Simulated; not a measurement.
# CmSi2: searching below the plain SCF

Plain starts of CmSi2 have been run. Do the further runs listed below go lower? The cell (6 atoms) is CmSi2 in its deposited structure (space group I4_1/amd). Source: COD entry 1536282, which need not be the ambient phase.

Computed with an electronic-structure code (DFT PBE, PAW, plane waves, scalar-relativistic, unless a step's input says otherwise).

### Step 1. The system as given

The structure is tetragonal, space group I4_1/amd (No. 141). Conventional cell: a = 3.963 Å, b = 3.963 Å, c = 13.720 Å, α = 90.00°, β = 90.00°, γ = 90.00°. Cm (site symmetry -4m2) is surrounded by 12 Si at 3.02 to 3.03 Å. Si (site symmetry 2mm) is surrounded by 3 Si at 2.28 to 2.29 Å and 6 Cm at 3.02 to 3.03 Å.

As a file:

```
CELL_PARAMETERS angstrom
-1.98150 1.98150 6.86000
1.98150 -1.98150 6.86000
1.98150 1.98150 -6.86000
ATOMIC_POSITIONS crystal
Cm 0.00000 0.00000 0.00000
Cm 0.75000 0.25000 0.50000
Si 0.41700 0.41700 0.00000
Si 0.16700 0.66700 0.50000
Si 0.33300 0.83300 0.50000
Si 0.58300 0.58300 0.00000
```

Labels such as Si6 number the atoms in the order of the input file.

Known so far: 7 plain starts ended in 3 states. The lowest came from “moments ++ scaled by 0.4, plain SCF [Cm1 2.80, Cm2 2.80 μB]”: ferromagnetic, site moments Cm1 6.36, Cm2 6.36 μB, total 12.53 μB per cell, no gap on the k-mesh, free energy -34934.8487 eV.

Runs to come: parallel moments, default search for lower states; opposed moments +-, default search for lower states; whole orbital fillings typed, symmetry off, plain SCF; the moments typed in its input, standard search for lower states; the moments typed in its input, symmetry off, default search.

A plain SCF has the search for lower states switched off and ends at the first converged state. The default search runs further SCF cycles only where the state itself hints at a lower one. The standard and full searches may also try other magnetic orders and fillings, and need not reach the lowest state. With a search on, the program may also reshape the start on open shells. 

Moments by site are taken inside atomic spheres; the rest lies between them.

### Step 2. Parallel moments, default search for lower states

input.yaml

```yaml
crystal:
  lattice:
    - [-1.9815, 1.9815, 6.86]
    - [1.9815, -1.9815, 6.86]
    - [1.9815, 1.9815, -6.86]
  atoms:
    - { symbol: Cm, position: [0.0, 0.0, 0.0], spin: 7.0 }
    - { symbol: Cm, position: [0.75, 0.25, 0.5], spin: 7.0 }
    - { symbol: Si, position: [0.417, 0.417, 0.0] }
    - { symbol: Si, position: [0.167, 0.667, 0.5] }
    - { symbol: Si, position: [0.333, 0.833, 0.5] }
    - { symbol: Si, position: [0.583, 0.583, 0.0] }
magnetization:
  spin_polarized: true
hamiltonian:
  xc: pbe
  pseudopotentials: { kind: paw }
basis:
  ecutwfc: 420
kpoints:
  mp_grid: { grid: [5, 5, 7] }
scf:
  occupations: { method: fermi_dirac, width: 0.1 }
output:
  forces: true
  stress: true
```

On the command line:

```
> dft run input.yaml --threads 2 --pin off --max-ram 5120MiB --backend cpu --events-out ev --progress --plain --runs-dir out
```

The log of the run, cut to the lines that bear on the results:

```text
Warning: crystal.symmetry: narrowed to the stabiliser of the k-point mesh — unitary ops 16 → 4; excluded 12 operations that carry a point of the 5×5×7 mesh (shift [0, 0, 0]) off the mesh (the run samples exactly the mesh kpoints.mp_grid names, as under crystal.symmetry.detect: false, and [...]
basis.fft_grid_basis auto: the FFT boxes are laid along the combinations [[1, 0, 1], [0, 1, 1], [0, 0, 1]] of the cell's own vectors, 3.963, 3.963 and 7.410 Å long. The dense box has 27×27×50 points. Along the cell's own vectors, as sized, it would have 50×50×50, 3.43 times as many. [...]
Pseudopotentials: kind: paw
Pseudopotential: Cm, paw, valence charge 18, recommended cutoff 420 eV (normal), Cm.paw
Pseudopotential: Si, paw, valence charge 4, recommended cutoff 420 eV (normal), Si.paw
Functional definition: PBE
[...]
Crystal: 6 atoms, lattice volume = 107.739 Å³
Basis set: ecut = 420 eV, 2155 PW (Γ), FFT grids on a1+a3, a2+a3, a3, exchange–correlation on 54×54×100 points (8 copies of the dense FFT grid, shifted against one another)
Bands: 40, of which v1, the nominal top of the filled ones, is band 26 counted from 1 (25 counted from 0)
Symmetry: 4 space group operations
k-points: 54 of 175
[...]
Starting moments: Σ|m| = 14 μB on 2 of 6 sites
[...]
SCF iter   1: F=—  HF=-34935.251553 eV  |F-HF|=—  |Δ(HF+E_count)|=         —  Δρ=3.23e-2 (↑3.23e-2 ↓1.36e-2)  dr2=1.51e0  dr2_m=2.51e-1  M=12.806 μB ∫|m|=13.484 μB  β_m=0.30  ethr=2.85e-3  ⟨swp⟩=1.0  Hψ=24650  notcnv=0
[...]
spin=Collinear: Kerker preconditioning applied to the charge; magnetization (m = ρ↑ − ρ↓) channel mixes plain (no charge-response kernel on spin).
[...]
SCF iter  10: F=-34934.848673 eV  HF=-34934.848673 eV  |F-HF|=1.39e-8  |Δ(HF+E_count)|=   4.17e-9  Δρ=2.57e-6 (↑9.24e-7 ↓2.57e-6)  dr2=1.72e-8  dr2_m=7.88e-10  M=12.531 μB ∫|m|=13.554 μB  ethr=2.33e-11  ⟨swp⟩=1.9  Hψ=11893  notcnv=0
[...]
SCF converged after 10 iterations
Magnetization: 12.5309 μB (32.2654 up, 19.7346 down)
Absolute magnetization: 13.5538 μB (∫|ρ↑−ρ↓|, with the PAW one-centre terms)
Spin contamination: 0.5407 ħ² per cell (⟨S²⟩ above its minimum at these occupations)
Per-site moments (μB) at R_I (Å): [(6.363246643227461, 1.2477329863938738), (6.363246643227459, 1.2477329863938738), (-0.06892278341886378, 0.9394770000000001), (-0.06892278341886371, 0.9394770000000002), (-0.0689227834188643, 0.9394770000000002), (-0.068922783418864, 0.9394770000000001)]
Free energy (F): -34934.848673 eV
[...]
E sigma→0 (E₀):  -34934.785403 eV
Entropy (-TS):   -0.126539 eV (-21.090 meV/atom)
Fermi energy:    14.491908 eV
[... 28 lines left out: energy terms, forces, stress ...]
```

Caution: an open 5f shell can settle in several states, and this one may not be the lowest; without spin-orbit coupling the 5f moments are spin alone, and levels and order of states can change in kind.

It took 25 s on 2 threads of Arm Neoverse V1, shared host; peak memory 0.64 GiB.

This is the state of step 1 again (ferromagnetic), after 10 iterations.

### Step 3. Opposed moments +-, default search for lower states

Changes to input.yaml since step 2:

```diff
@@ -7,3 +7,3 @@
     - { symbol: Cm, position: [0.0, 0.0, 0.0], spin: 7.0 }
-    - { symbol: Cm, position: [0.75, 0.25, 0.5], spin: 7.0 }
+    - { symbol: Cm, position: [0.75, 0.25, 0.5], spin: -7.0 }
     - { symbol: Si, position: [0.417, 0.417, 0.0] }
```

On the command line:

```
> dft run input.yaml --threads 2 --pin off --max-ram 5120MiB --backend cpu --events-out ev --progress --plain --runs-dir out
```

The log of the run, cut to the lines that bear on the results:

```text
Warning: crystal.symmetry: narrowed to the stabiliser of the k-point mesh — unitary ops 8 → 2; excluded 6 operations that carry a point of the 5×5×7 mesh (shift [0, 0, 0]) off the mesh (the run samples exactly the mesh kpoints.mp_grid names, as under crystal.symmetry.detect: false, and [...]
[... 13 lines as in an earlier run ...]
Symmetry: 2 space group operations
k-points: 54 of 175 (time reversal used)
[... 6 lines as in an earlier run ...]
Starting moments: Σ|m| = 14 μB on 2 of 6 sites
[... 2 lines as in an earlier run ...]
[...]
SCF iter   1: F=—  HF=-34935.223718 eV  |F-HF|=—  |Δ(HF+E_count)|=         —  Δρ=2.35e-2 (↑2.35e-2 ↓2.35e-2)  dr2=1.50e0  dr2_m=1.91e-1  M=-0.000 μB ∫|m|=13.628 μB  β_m=0.30  ethr=2.82e-3  ⟨swp⟩=1.0  Hψ=25209  notcnv=0
[...]
[... 1 line as in an earlier run ...]
[...]
SCF iter  10: F=-34934.807689 eV  HF=-34934.807689 eV  |F-HF|=5.80e-9  |Δ(HF+E_count)|=   7.94e-9  Δρ=1.62e-6 (↑6.60e-7 ↓1.62e-6)  dr2=6.84e-9  dr2_m=6.77e-10  M=0.000 μB ∫|m|=13.716 μB  ethr=1.25e-10  ⟨swp⟩=2.0  Hψ=12942  notcnv=0
[...]
WARN: an SCF from ferromagnetic starting moments (-7.00, -7.00, 0.00, 0.00, 0.00, 0.00 Bohr magnetons, atom by atom) was not made, by what the run has read of turns of its moments that order reads lower: the deck asks for what bars it, or types moments that do [...]
SCF converged after 10 iterations
Magnetization: 0.0000 μB (26.0000 up, 26.0000 down)
Absolute magnetization: 13.7173 μB (∫|ρ↑−ρ↓|, with the PAW one-centre terms)
Spin contamination: 6.6721 ħ² per cell (⟨S²⟩ above its minimum at these occupations)
Per-site moments (μB) at R_I (Å): [(6.4688640915303255, 1.2477329863938738), (-6.468852327973101, 1.2477329863938738), (-0.012438966492239448, 0.9394770000000001), (0.012439602996213085, 0.9394770000000002), (0.012439602996212483, 0.9394770000000002), (-0.012438966492239203, 0.9394770000000001)]
Free energy (F): -34934.807689 eV
[...]
E sigma→0 (E₀):  -34934.738573 eV
Entropy (-TS):   -0.138233 eV (-23.039 meV/atom)
Fermi energy:    14.497805 eV
[...]
--- Forces (eV/Å), atoms counted from 1 ---
  atom   1  Cm    -0.00601184     0.00601184     0.00000000
  atom   2  Cm     0.00601140    -0.00601140     0.00000000
  atom   3  Si     0.01229904    -0.00156630    -0.14015533
  atom   4  Si    -0.00156608     0.01229909    -0.14012571
  atom   5  Si    -0.01229909     0.00156608     0.14012571
  atom   6  Si     0.00156630    -0.01229904     0.14015533
[...]
--- Stress (GPa, compression-positive) ---
        6.884089       0.038038      -0.027663
        0.038038       6.884089      -0.027663
       -0.027663      -0.027663       9.183840
  P = ⅓ Tr σ = 7.6507 GPa (76.507 kbar)
```

Caution: the run may have ended on a state that is not the lowest; an open 5f shell can settle in several states, and this one may not be the lowest; without spin-orbit coupling the 5f moments are spin alone, and levels and order of states can change in kind.

It took 35 s on 2 threads of Arm Neoverse V1, shared host; peak memory 0.61 GiB.

Result: antiferromagnetic (magnetic neighbours of Cm1 with a moment over 0.3 of its own that point the other way: 4 of 8 at 3.96 Å, 8 of 12 at 5.60 Å), site moments Cm1 6.47, Cm2 -6.47 μB, total 0.00 μB per cell, no gap on the k-mesh. It lies 6.8 meV/atom above the lowest state so far (step 1).

### Step 4. Whole orbital fillings typed, random choice 1 of orbitals (Cm1 7 up 0 down, Cm2 7 up 0 down), symmetry off, plain SCF

input.yaml

```yaml
crystal:
  lattice:
    - [-1.9815, 1.9815, 6.86]
    - [1.9815, -1.9815, 6.86]
    - [1.9815, 1.9815, -6.86]
  atoms:
    - { symbol: Cm, position: [0.0, 0.0, 0.0], spin: 7.0 }
    - { symbol: Cm, position: [0.75, 0.25, 0.5], spin: 7.0 }
    - { symbol: Si, position: [0.417, 0.417, 0.0] }
    - { symbol: Si, position: [0.167, 0.667, 0.5] }
    - { symbol: Si, position: [0.333, 0.833, 0.5] }
    - { symbol: Si, position: [0.583, 0.583, 0.0] }
  symmetry: { detect: false, time_reversal: true }
magnetization:
  spin_polarized: true
hamiltonian:
  xc: pbe
  pseudopotentials: { kind: paw }
basis:
  ecutwfc: 420
kpoints:
  mp_grid: { grid: [5, 5, 7] }
scf:
  occupations: { method: fermi_dirac, width: 0.1 }
  lower_state_search: "off"
  initial_density:
    shell_occupations:
      - { site: 0, l: f, spin: up, matrix: [[0.999999, 0.0, 0.0, 0.0, 0.0, 0.0, 0.0], [0.0, 0.999999, 0.0, 0.0, 0.0, 0.0, 0.0], [0.0, 0.0, 0.999999, 0.0, 0.0, 0.0, 0.0], [0.0, 0.0, 0.0, 0.999999, 0.0, 0.0, 0.0], [0.0, 0.0, 0.0, 0.0, 0.999999, 0.0, 0.0], [0.0, 0.0, 0.0, 0.0, 0.0, 0.999999, 0.0], [0.0, 0.0, 0.0, 0.0, 0.0, 0.0, 0.999999]] }
      - { site: 0, l: f, spin: down, matrix: [[1.0e-06, 0.0, 0.0, 0.0, 0.0, 0.0, 0.0], [0.0, 1.0e-06, 0.0, 0.0, 0.0, 0.0, 0.0], [0.0, 0.0, 1.0e-06, 0.0, 0.0, 0.0, 0.0], [0.0, 0.0, 0.0, 1.0e-06, 0.0, 0.0, 0.0], [0.0, 0.0, 0.0, 0.0, 1.0e-06, 0.0, 0.0], [0.0, 0.0, 0.0, 0.0, 0.0, 1.0e-06, 0.0], [0.0, 0.0, 0.0, 0.0, 0.0, 0.0, 1.0e-06]] }
      - { site: 1, l: f, spin: up, matrix: [[0.999999, 0.0, 0.0, 0.0, 0.0, 0.0, 0.0], [0.0, 0.999999, 0.0, 0.0, 0.0, 0.0, 0.0], [0.0, 0.0, 0.999999, 0.0, 0.0, 0.0, 0.0], [0.0, 0.0, 0.0, 0.999999, 0.0, 0.0, 0.0], [0.0, 0.0, 0.0, 0.0, 0.999999, 0.0, 0.0], [0.0, 0.0, 0.0, 0.0, 0.0, 0.999999, 0.0], [0.0, 0.0, 0.0, 0.0, 0.0, 0.0, 0.999999]] }
      - { site: 1, l: f, spin: down, matrix: [[1.0e-06, 0.0, 0.0, 0.0, 0.0, 0.0, 0.0], [0.0, 1.0e-06, 0.0, 0.0, 0.0, 0.0, 0.0], [0.0, 0.0, 1.0e-06, 0.0, 0.0, 0.0, 0.0], [0.0, 0.0, 0.0, 1.0e-06, 0.0, 0.0, 0.0], [0.0, 0.0, 0.0, 0.0, 1.0e-06, 0.0, 0.0], [0.0, 0.0, 0.0, 0.0, 0.0, 1.0e-06, 0.0], [0.0, 0.0, 0.0, 0.0, 0.0, 0.0, 1.0e-06]] }
  max_iter: 200
output:
  forces: true
  stress: true
  write_density: true
  write_potential: true
  elf: true
  volumetric_format: npy
```

On the command line:

```
> dft run input.yaml --threads 2 --pin off --max-ram 5120MiB --backend cpu --events-out ev --progress --plain --runs-dir out
```

The log of the run, cut to the lines that bear on the results:

```text
basis.fft_grid_basis auto: the FFT boxes are laid along the combinations [[1, -1, 0], [0, 1, 0], [1, 0, 1]] of the cell's own vectors, 5.605, 7.410 and 3.963 Å long. The dense box has 40×50×27 points. Along the cell's own vectors, as sized, it would have 50×50×50, 2.31 times as many. [...]
[... 10 lines as in an earlier run ...]
Basis set: ecut = 420 eV, 2155 PW (Γ), FFT grids on a1−a2, a2, a1+a3, exchange–correlation on 80×100×54 points (8 copies of the dense FFT grid, shifted against one another)
[... 1 line as in an earlier run ...]
Symmetry: 1 space group operations
k-points: 88 of 175 (time reversal used)
[... 6 lines as in an earlier run ...]
Starting moments: Σ|m| = 14 μB on 2 of 6 sites
[... 2 lines as in an earlier run ...]
[...]
SCF iter  15: F=-34934.848673 eV  HF=-34934.848673 eV  |F-HF|=1.74e-9  |Δ(HF+E_count)|=   5.28e-9  Δρ=1.14e-6 (↑1.14e-6 ↓7.82e-7)  dr2=3.40e-9  dr2_m=1.90e-10  M=12.531 μB ∫|m|=13.554 μB  ethr=1.87e-10  ⟨swp⟩=8.4  Hψ=39383  notcnv=0
[...]
SCF converged after 15 iterations
Magnetization: 12.5308 μB (32.2654 up, 19.7346 down)
Absolute magnetization: 13.5537 μB (∫|ρ↑−ρ↓|, with the PAW one-centre terms)
Spin contamination: 0.5407 ħ² per cell (⟨S²⟩ above its minimum at these occupations)
Per-site moments (μB) at R_I (Å): [(6.363232194289812, 1.2477329863938738), (6.363239792372566, 1.2477329863938738), (-0.06892299929144216, 0.9394770000000001), (-0.06892289239468948, 0.9394770000000002), (-0.06892288921084602, 0.9394770000000002), (-0.06892299338130985, 0.9394770000000001)]
Free energy (F): -34934.848673 eV
[...]
E sigma→0 (E₀):  -34934.785402 eV
Entropy (-TS):   -0.126542 eV (-21.090 meV/atom)
Fermi energy:    14.491884 eV
[... 33 lines left out: energy terms, forces, stress, bands ...]
```

Caution: an open 5f shell can settle in several states, and this one may not be the lowest; without spin-orbit coupling the 5f moments are spin alone, and levels and order of states can change in kind.

Wall time 1.7 min (2 threads of Arm Neoverse V1, shared host); peak memory 0.74 GiB.

The run ends in the same state as step 1 (ferromagnetic); it took 15 iterations.

### Step 5. The moments typed in its input, standard search for lower states

input.yaml

```yaml
crystal:
  lattice:
    - [-1.9815, 1.9815, 6.86]
    - [1.9815, -1.9815, 6.86]
    - [1.9815, 1.9815, -6.86]
  atoms:
    - { symbol: Cm, position: [0.0, 0.0, 0.0], spin: 7.0 }
    - { symbol: Cm, position: [0.75, 0.25, 0.5], spin: 7.0 }
    - { symbol: Si, position: [0.417, 0.417, 0.0] }
    - { symbol: Si, position: [0.167, 0.667, 0.5] }
    - { symbol: Si, position: [0.333, 0.833, 0.5] }
    - { symbol: Si, position: [0.583, 0.583, 0.0] }
magnetization:
  spin_polarized: true
hamiltonian:
  xc: pbe
  pseudopotentials: { kind: paw }
basis:
  ecutwfc: 420
kpoints:
  mp_grid: { grid: [5, 5, 7] }
scf:
  occupations: { method: fermi_dirac, width: 0.1 }
  lower_state_search: standard
output:
  forces: true
  stress: true
```

On the command line:

```
> dft run input.yaml --threads 2 --pin off --max-ram 5120MiB --backend cpu --events-out ev --progress --plain --runs-dir out
```

The log of the run, cut to the lines that bear on the results:

```text
[... 2 lines as in an earlier run ...]
the run goes by scf.lower_state_search standard: where its kind and settings allow, a search for a lower-energy state can add stability tests and further SCF calculations, which can take several times, in some runs tens of times, as long as the SCF (see the manual's entry of the key); [...]
[... 20 lines as in an earlier run ...]
Starting moments: Σ|m| = 14 μB on 2 of 6 sites
[... 3 lines as in an earlier run ...]
SCF iter   1: F=—  HF=-34935.251553 eV  |F-HF|=—  |Δ(HF+E_count)|=         —  Δρ=3.23e-2 (↑3.23e-2 ↓1.36e-2)  dr2=1.51e0  dr2_m=2.51e-1  M=12.806 μB ∫|m|=13.484 μB  β_m=0.30  ethr=2.85e-3  ⟨swp⟩=1.0  Hψ=24650  notcnv=0
[...]
[... 1 line as in an earlier run ...]
[...]
SCF iter  10: F=-34934.848673 eV  HF=-34934.848673 eV  |F-HF|=1.39e-8  |Δ(HF+E_count)|=   4.17e-9  Δρ=2.57e-6 (↑9.24e-7 ↓2.57e-6)  dr2=1.72e-8  dr2_m=7.88e-10  M=12.531 μB ∫|m|=13.554 μB  ethr=2.33e-11  ⟨swp⟩=1.9  Hψ=11893  notcnv=0
[...]
SCF converged after 10 iterations
Magnetization: 12.5309 μB (32.2654 up, 19.7346 down)
Absolute magnetization: 13.5538 μB (∫|ρ↑−ρ↓|, with the PAW one-centre terms)
Spin contamination: 0.5407 ħ² per cell (⟨S²⟩ above its minimum at these occupations)
Per-site moments (μB) at R_I (Å): [(6.363246643227461, 1.2477329863938738), (6.363246643227459, 1.2477329863938738), (-0.06892278341886378, 0.9394770000000001), (-0.06892278341886371, 0.9394770000000002), (-0.0689227834188643, 0.9394770000000002), (-0.068922783418864, 0.9394770000000001)]
Free energy (F): -34934.848673 eV
[...]
E sigma→0 (E₀):  -34934.785403 eV
Entropy (-TS):   -0.126539 eV (-21.090 meV/atom)
Fermi energy:    14.491908 eV
[... 28 lines left out: energy terms, forces, stress ...]
```

Caution: an open 5f shell can settle in several states, and this one may not be the lowest; without spin-orbit coupling the 5f moments are spin alone, and levels and order of states can change in kind.

It took 23 s on 2 threads of Arm Neoverse V1, shared host; peak memory 0.65 GiB.

The run ends in the same state as step 1 (ferromagnetic); it took 10 iterations.

### Step 6. Whole orbital fillings typed, random choice 2 of orbitals (Cm1 7 up 1 down, Cm2 7 up 0 down), symmetry off, plain SCF

Changes to input.yaml since step 5:

```diff
@@ -12,2 +12,3 @@
     - { symbol: Si, position: [0.583, 0.583, 0.0] }
+  symmetry: { detect: false, time_reversal: true }
 magnetization:
@@ -23,3 +24,10 @@
   occupations: { method: fermi_dirac, width: 0.1 }
-  lower_state_search: standard
+  lower_state_search: "off"
+  initial_density:
+    shell_occupations:
+      - { site: 0, l: f, spin: up, matrix: [[0.999999, 0.0, 0.0, 0.0, 0.0, 0.0, 0.0], [0.0, 0.999999, 0.0, 0.0, 0.0, 0.0, 0.0], [0.0, 0.0, 0.999999, 0.0, 0.0, 0.0, 0.0], [0.0, 0.0, 0.0, 0.999999, 0.0, 0.0, 0.0], [0.0, 0.0, 0.0, 0.0, 0.999999, 0.0, 0.0], [0.0, 0.0, 0.0, 0.0, 0.0, 0.999999, 0.0], [0.0, 0.0, 0.0, 0.0, 0.0, 0.0, 0.999999]] }
+      - { site: 0, l: f, spin: down, matrix: [[0.999999, 0.0, 0.0, 0.0, 0.0, 0.0, 0.0], [0.0, 1.0e-06, 0.0, 0.0, 0.0, 0.0, 0.0], [0.0, 0.0, 1.0e-06, 0.0, 0.0, 0.0, 0.0], [0.0, 0.0, 0.0, 1.0e-06, 0.0, 0.0, 0.0], [0.0, 0.0, 0.0, 0.0, 1.0e-06, 0.0, 0.0], [0.0, 0.0, 0.0, 0.0, 0.0, 1.0e-06, 0.0], [0.0, 0.0, 0.0, 0.0, 0.0, 0.0, 1.0e-06]] }
+      - { site: 1, l: f, spin: up, matrix: [[0.999999, 0.0, 0.0, 0.0, 0.0, 0.0, 0.0], [0.0, 0.999999, 0.0, 0.0, 0.0, 0.0, 0.0], [0.0, 0.0, 0.999999, 0.0, 0.0, 0.0, 0.0], [0.0, 0.0, 0.0, 0.999999, 0.0, 0.0, 0.0], [0.0, 0.0, 0.0, 0.0, 0.999999, 0.0, 0.0], [0.0, 0.0, 0.0, 0.0, 0.0, 0.999999, 0.0], [0.0, 0.0, 0.0, 0.0, 0.0, 0.0, 0.999999]] }
+      - { site: 1, l: f, spin: down, matrix: [[1.0e-06, 0.0, 0.0, 0.0, 0.0, 0.0, 0.0], [0.0, 1.0e-06, 0.0, 0.0, 0.0, 0.0, 0.0], [0.0, 0.0, 1.0e-06, 0.0, 0.0, 0.0, 0.0], [0.0, 0.0, 0.0, 1.0e-06, 0.0, 0.0, 0.0], [0.0, 0.0, 0.0, 0.0, 1.0e-06, 0.0, 0.0], [0.0, 0.0, 0.0, 0.0, 0.0, 1.0e-06, 0.0], [0.0, 0.0, 0.0, 0.0, 0.0, 0.0, 1.0e-06]] }
+  max_iter: 200
 output:
```

On the command line:

```
> dft run input.yaml --threads 2 --pin off --max-ram 5120MiB --backend cpu --events-out ev --progress --plain --runs-dir out
```

The log of the run, cut to the lines that bear on the results:

```text
[... 21 lines as in an earlier run ...]
Starting moments: Σ|m| = 14 μB on 2 of 6 sites
[... 2 lines as in an earlier run ...]
SCF iter   1: F=—  HF=-34933.218494 eV  |F-HF|=—  |Δ(HF+E_count)|=         —  Δρ=1.24e-1 (↑7.31e-2 ↓1.24e-1)  dr2=4.33e0  dr2_m=9.15e0  M=13.005 μB ∫|m|=13.502 μB  β_m=1.00  ethr=3.10e-3  ⟨swp⟩=6.3  Hψ=31733  notcnv=0
[...]
[... 1 line as in an earlier run ...]
[...]
spin-set hold released at iteration 8 (site moments contracting): the magnetisation degrees of freedom join the quasi-Newton model from the next iteration; the mixer history was flushed
[...]
SCF iter  15: F=-34934.848673 eV  HF=-34934.848673 eV  |F-HF|=6.81e-8  |Δ(HF+E_count)|=   1.74e-7  Δρ=5.15e-6 (↑3.35e-6 ↓5.15e-6)  dr2=9.61e-8  dr2_m=1.28e-9  M=12.531 μB ∫|m|=13.554 μB  ethr=1.92e-10  ⟨swp⟩=2.0  Hψ=23972  notcnv=0
[...]
SCF converged after 15 iterations
Magnetization: 12.5309 μB (32.2654 up, 19.7346 down)
Absolute magnetization: 13.5538 μB (∫|ρ↑−ρ↓|, with the PAW one-centre terms)
Spin contamination: 0.5407 ħ² per cell (⟨S²⟩ above its minimum at these occupations)
Per-site moments (μB) at R_I (Å): [(6.363234369160034, 1.2477329863938738), (6.363262221531821, 1.2477329863938738), (-0.06892310719273095, 0.9394770000000001), (-0.06892299175357998, 0.9394770000000002), (-0.06892299320669121, 0.9394770000000002), (-0.06892311041303123, 0.9394770000000001)]
Free energy (F): -34934.848673 eV
[...]
E sigma→0 (E₀):  -34934.785404 eV
Entropy (-TS):   -0.126538 eV (-21.090 meV/atom)
Fermi energy:    14.491924 eV
[... 28 lines left out: energy terms, forces, stress ...]
```

Caution: an open 5f shell can settle in several states, and this one may not be the lowest; without spin-orbit coupling the 5f moments are spin alone, and levels and order of states can change in kind.

It took 69 s on 2 threads of Arm Neoverse V1, shared host; peak memory 0.73 GiB.

This is the state of step 1 again (ferromagnetic), after 15 iterations.

(Part 1 of 2 ends here.)
